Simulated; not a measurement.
Sr2RhH5 (I4mm) by several functionals

All numbers come from an electronic-structure code. The values are computed, non-magnetic, and not measurements.

The cell is an 8-atom cell of Sr2RhH5 (I4mm) from a materials database; cell and atoms were relaxed with r2SCAN. Space group I4mm (No. 107), tetragonal; a = 5.331 Å, c = 7.748 Å in the conventional setting, 13.76 Å³ an atom. Around Sr lie 10 H at 2.67–2.74 Å; around H lie 1 Rh at 1.67 Å and 4 Sr at 2.68–2.74 Å; around H lie 1 Rh at 1.80 Å and 4 Sr at 2.67 Å; around Rh lie 5 H at 1.67–1.80 Å.

```cif
data_structure
_symmetry_space_group_name_H-M 'I4mm'
_symmetry_Int_Tables_number 107
_cell_length_a 5.3312
_cell_length_b 5.3312
_cell_length_c 7.7480
_cell_angle_alpha 90.000
_cell_angle_beta 90.000
_cell_angle_gamma 90.000
_cell_volume 220.21
loop_
_atom_site_label
_atom_site_type_symbol
_atom_site_symmetry_multiplicity
_atom_site_Wyckoff_symbol
_atom_site_fract_x
_atom_site_fract_y
_atom_site_fract_z
_atom_site_occupancy
Sr1 Sr 4 b 0.00000 0.50000 0.24942 1
H1 H 8 c 0.72164 0.27836 0.49419 1
H2 H 2 a 0.00000 0.00000 0.23985 1
Rh1 Rh 2 a 0.00000 0.00000 0.00754 1
```

Relaxed lattice by functional, symmetry kept:
```tsv
functional	k mesh	a (Å)	c (Å)	volume (Å³/atom)
PBE	6×6×6	5.357	7.782	13.96
r2SCAN	6×6×6	5.331	7.748	13.76
```

Gaps on the r2SCAN cell, each the least over its mesh and the special points:
```
  level  k mesh  gap (eV)      kind           edges  least direct gap (eV)        rough cost
    PBE   8×8×8      0.60  indirect  Γ–X (0.80) → M                   0.75   10 core-seconds
PBE+SOC   8×8×8      0.59  indirect  Γ–X (0.79) → M                   0.73   50 core-seconds
 r2SCAN   8×8×8      0.76  indirect           X → M                   0.83   15 core-seconds
  HSE06   4×4×4      1.12  indirect           X → M                   1.29  100 core-seconds
   PBE0   4×4×4      1.79  indirect           X → M                   1.95  100 core-seconds
```
PBE, PBE+SOC: smearing of 0.02 eV; the others have fixed occupations.
Wave cutoffs: 420 eV, 500 eV (r2SCAN).
Points off the special ones are mesh points or PBE's searched band edges, reused at the other levels.
Costs come from shared machines and give only the order; PBE's includes the band path. The runs had 4 threads of AMD EPYC 9R45 96-Core Processor (Zen 5) (shared host).

HSE06 gives an indirect gap of 1.12 eV, from X to M; the least direct gap is 1.29 eV at X. Spin-orbit coupling changes the PBE gap by -0.001 eV, to 0.59 eV.

r2SCAN covers 32 % of the step from PBE to HSE06, while HSE06 needs about 7 times r2SCAN's rough cost (on a coarser mesh). Spin-orbit coupling moves PBE's least or direct gap by up to 0.024 eV, so it can be left out where a tenth of an eV counts. Among these functionals the gap stays indirect.

Only the levels marked +SOC include spin-orbit coupling.
